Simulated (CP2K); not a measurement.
Crystal: Ba2N.

```xyz
3
Lattice="7.8286 0.0000 0.0000 6.7918 3.8933 0.0000 6.7918 1.8086 3.4477" Properties=species:S:1:pos:R:3 pbc="T T T"
Ba   15.7065    4.1825    2.5290
Ba    5.7057    1.5194    0.9187
N     0.0000    0.0000    0.0000
```

Base run:

| Item | Value |
| --- | --- |
| Program | CP2K 2026.2 |
| Functional | RPBE |
| Potentials or basis | POTENTIAL_UZH Ba GTH-PBE-q10, N GTH-PBE-q5; TZVP-MOLOPT-PBE-GTH basis |
| Density cutoff | 6123 eV |
| k mesh | 8 × 8 × 8 |
| Occupations | gaussian, width 0.05 eV |
| Spin | no spin polarisation |

Its results: band gap on the k mesh none (metal or under the smearing width); pressure 1.8 GPa; largest force 0.118 eV/Å.

Question: The run is repeated on the same cell with these changes: functional from RPBE to PBE. What comes out?

Answer: Band gap on the k mesh none (metal or under the smearing width); pressure 0.6 GPa; largest force 0.020 eV/Å.

PBE binds more tightly than RPBE, so the same cell stands under less pressure.

Caveats: the basis of atomic orbitals isn't converged, which shifts pressures, moduli and gaps; the potentials were made for another functional, which shifts forces and pressure (some runs).

Of two timed runs behind this (inputs of 3 atoms), the shorter took 11 min of wall time and the longer 12 min, on one thread of Arm Neoverse N1. For example: PBE single point, 11 min. Launch command of the longer: `OMP_NUM_THREADS=1 cp2k.psmp -i ba2n_elf.inp -o ba2n_elf.out`. The hosts were shared with other jobs, which can slow a run.
